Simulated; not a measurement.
# CsAuSe, a database entry at a rescaled volume

```
Cs Au Se
1.0
     3.60009    4.33368    0.00000
     3.60009   -4.33368    0.00000
     0.00000    0.00000   -6.89570
Cs Au Se
2 2 2
Cartesian
  3.6001 -1.1086 -5.1718
  3.6001 1.1086 -1.7239
  0.0000 0.0000 0.0000
  0.0000 0.0000 -3.4478
  3.6001 2.6314 -5.1718
  3.6001 -2.6314 -1.7239
```

Single point with PBE, no spin polarisation. Cutoff 420 eV, PAW datasets, 5×5×4 Γ-centred k mesh, fermi-dirac filling (width 0.1 eV).

- Forces: The largest is on Se5 (and as large on other atoms): 0.37 eV/Å, components (0.00, -0.37, 0.00). It makes 135° with the line to a nearest neighbour, Au3 at 2.42 Å, pointing away from it.
- Electronic structure: The gap is 1.71 eV, indirect (the least direct gap found is 1.96 eV). A semilocal functional usually gives too small a gap.
- Contacts: Au–Se at 2.42 Å: least valence density 0.64 e/Å³ and ELF 0.43 there. Cs–Se at 3.65 Å: least valence density 0.08 e/Å³ and ELF 0.08 there, a closed-shell (ionic or weak) contact. Cs–Au at 3.66 Å: least valence density 0.07 e/Å³ and ELF 0.05 there. Both are smooth PAW fields, read partly inside the augmentation spheres.
- Stress: The pressure is 1.7 GPa (compression positive), so with the atoms held at these fractions the cell would first expand. The principal stresses 0.8, 2.0, 2.3 GPa differ, so its shape would change too.
- Formation energy: -0.78 eV an atom against the elements' usual phases (free molecules for gases, crystals otherwise, with no correction for O₂ or N₂), so it is bound against them; other compounds may still compete. Relaxing would lower it.
- Charges: Bader charges in e: Cs +0.78, Au -0.21, Se -0.58. In the mean Cs gives up most and Se takes most.

Origin: a database entry at a rescaled volume. Caveats: no spin-orbit coupling, which can shift this gap by tenths of an eV.

Timing: the run behind this (6 atoms in its input) needed 79 s (wall time) on one thread (processor not recorded). The program was a development build.
